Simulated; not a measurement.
## VRu: do energies and stresses tell the same story?

All numbers below come from DFT PBE, scalar-relativistic, plane waves, PAW.

Plane waves to 420 eV, a k mesh through Γ of 14×14×14 on the computed 2-atom cell and Gaussian smearing (0.10 eV); collinear spin from starting moments 0.64 0 μB.

Relaxed cell: Pm-3m, a = 3.008 Å, b = 3.008 Å, c = 3.008 Å, α = 90.00°, β = 90.00°, γ = 90.00°, 2 atoms in the primitive cell. Whether it is the stable form of this composition wasn't checked.

Energies at zero smearing and pressures from the stress tensor, at volumes with shape and atoms relaxed:
| V (Å³/atom) | E − E(first) (meV/atom) | P (GPa) |
| --- | --- | --- |
| 11.975 | 0.00 | 41.13 |
| 12.383 | -87.44 | 27.95 |
| 12.791 | -144.32 | 16.94 |
| 13.199 | -175.48 | 7.76 |
| 13.607 | -185.24 | -0.01 |
| 14.016 | -176.65 | -6.66 |
| 14.424 | -152.33 | -12.33 |
| 14.968 | -99.40 | -18.55 |

Q: Check P = −dE/dV between neighbouring volumes, and get the bulk modulus from the pressures alone.

A: With 1 eV/Å³ = 160.2 GPa:
```
middle V (Å³/atom)  −ΔE/ΔV (GPa) mean P (GPa)
            12.179        34.318        34.537
            12.587        22.323        22.442
            12.995        12.231        12.346
            13.403         3.831         3.876
            13.812        -3.373        -3.331
            14.220        -9.547        -9.492
            14.696       -15.579       -15.437
```

The two differ by 0.22 GPa at most. The mean of two end pressures misses the average over a step by about ΔV² P″/12, up to 0.21 GPa here; with that taken off 0.07 GPa remains. The stress is the derivative of the free energy, not of the energy at zero smearing, and with free energies 0.02 GPa remains. The largest site moment goes from 0.00 to 0.79 μB along the series, which bends P(V). Around V = 13.607 Å³/atom, the two neighbours give B = −V ΔP/ΔV = 13.607 × 14.41 / 0.816 = 240.2 GPa, against B0 = 240.3 GPa from the Birch–Murnaghan fit of the energies.

Only this magnetic start was tried.

Time and hardware: 9 of the runs behind this (inputs of 2 atoms) took 11 to 32 s of wall time each (median 13 s), on 1 to 4 threads of AMD EPYC 7R43 (Zen 3) or Arm Neoverse V1. Of these: PBE single point (7 runs), 11 to 25 s each on one thread; PBE cell relaxation, 24 s on 4 threads. Launch command of the longest: `dft run input.yaml --threads 1 --pin off --max-ram 2560MiB --backend cpu --events-out ev --progress --plain --runs-dir out`. This isn't a like-for-like benchmark. The hosts were shared with other jobs. The program was a development build.
